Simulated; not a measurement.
Crystal: ZnGeAs2.

```
CELL_PARAMETERS angstrom
-2.83500 2.83500 5.57500
2.83500 -2.83500 5.57500
2.83500 2.83500 -5.57500
ATOMIC_POSITIONS crystal
As 0.13900 0.62500 0.01400
As 0.87500 0.86100 0.48600
As 0.61100 0.12500 0.98600
As 0.37500 0.38900 0.51400
Ge 0.25000 0.75000 0.50000
Ge 0.50000 0.50000 0.00000
Zn 0.75000 0.25000 0.50000
Zn 0.00000 0.00000 0.00000
```

```yaml
Program: an electronic-structure code
Task: relaxation of cell and atoms
Functional: PBEsol
Potentials_or_basis: built-in PAW
Cutoff: "420 eV (not typed: the program's choice for these potentials)"
k_mesh: 7 × 7 × 7
Occupations: fermi-dirac, width 0.05 eV
Spin: no spin polarisation
```

At the start: volume 22.40 Å³/atom.

Q: How do energy, volume and symmetry change on relaxing?

A: It ends after 4 steps and the volume is 22.35 Å³/atom (-0.2 %); space group I-42d (No. 122, to 0.05 Å).

Step by step:
```tsv
step	energy change (eV)	largest force (eV/Å)	volume (Å³)
1	0.0000	0.8714	179.23
2	-0.1423	0.1361	179.14
3	-0.1498	0.0041	178.84
4	-0.1497	0.0042	178.84
```

Final structure:
```
As Ge Zn
1.0
    -2.82709    2.82709    5.59395
     2.82709   -2.82709    5.59395
     2.82709    2.82709   -5.59395
As Ge Zn
4 2 2
Cartesian
  1.4135 -1.4206 4.1955
  1.4206 1.4135 6.9924
  1.4135 4.2477 -1.3985
  1.4064 1.4135 1.3985
  2.8271 0.0000 2.7970
  0.0000 0.0000 5.5939
  0.0000 2.8271 2.7970
  0.0000 0.0000 0.0000
```

Caveat: the plane-wave basis is chosen anew once the cell has moved, so the energies of steps on either side of that aren't comparable; the PAW data sets come from PBE, with cores solved anew for the run's functional, which leaves a small shift of forces and pressure.

The PBEsol cell relaxation behind this (8 atoms in its input) took 48 s (wall time) on 4 threads of Arm Neoverse V2, with a peak memory of 0.83 GiB. The command was `dft run input.yaml --threads 4 --pin off --max-ram 11264MiB --backend cpu --events-out ev --progress --plain --runs-dir out`. The host was shared, and the program was a development build.
